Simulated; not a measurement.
## SrWO4: ⁸⁷Sr nuclear quadrupole resonance

Cell: a COD entry (perhaps calculated rather than measured) (listed for 0.2 GPa), its atoms then relaxed with PBE in this cell.

```xyz
12
Lattice="-2.6955 2.6955 5.9465 2.6955 -2.6955 5.9465 2.6955 2.6955 -5.9465" Properties=species:S:1:pos:R:3 pbc="T T T"
Sr    0.0000    2.6955    2.9732
Sr    0.0000    0.0000    0.0000
W     2.6955    0.0000    2.9733
W     0.0000    0.0000    5.9465
O     3.9731   -0.7763    1.9812
O     0.7763    1.2776    4.9544
O     1.4179    0.7763    1.9812
O     1.9192    1.4179   -0.9921
O     1.4179    3.4718    0.9921
O     1.9192   -1.2776    3.9653
O     1.2776   -0.7763    6.9386
O     3.4718    1.2776    3.9653
```

Atoms are numbered from 1 in the order listed; like atoms form one site, named after its first atom.

Method: Kohn–Sham DFT, PBE, plane waves and PAW, scalar-relativistic, 420 eV cutoff, Γ-centred 5×5×5 k-points, Fermi–Dirac smearing 0.02 eV.

⁸⁷Sr: I = 9/2, Q = 305.0 mb (year-2017 value). Static lattice, zero field.

Problem. The simulated lines lie at 0.933, 1.87, 2.80, 3.73 MHz. What are |C_Q|, η and |V_zz| at Sr?

Solution. For I = 9/2 and η = 0 the lines are |C_Q|/24 times 1, 2, 3 and 4; η shifts the lowest up most. Here |C_Q| = 22.4 MHz, η = 0.00 and |V_zz| = 3.04 × 10²¹ V/m². The calculation gives V_zz negative; the lines don't show the sign. The site has 8 O at 2.56–2.58 Å.

An axis of threefold or higher order runs through Sr, so V_zz lies along it and η is zero.

Without spin–orbit coupling (the program notes it for Sr) the gradients can shift by some per cent, and by up to a factor of two, as the program warns. The database entry as given showed forces above 3 eV/Å or a pressure above 30 GPa, though relaxing it moves no atom far.

The relaxation (5 steps) took 51 s of wall time (51 s of CPU time) and 0.57 GiB at its peak, on 1 thread of Arm Neoverse V2 (aarch64; 8 cores open to the job, memory cap 2.5 GiB, no GPU), a shared host with a load of 0.7 a core.
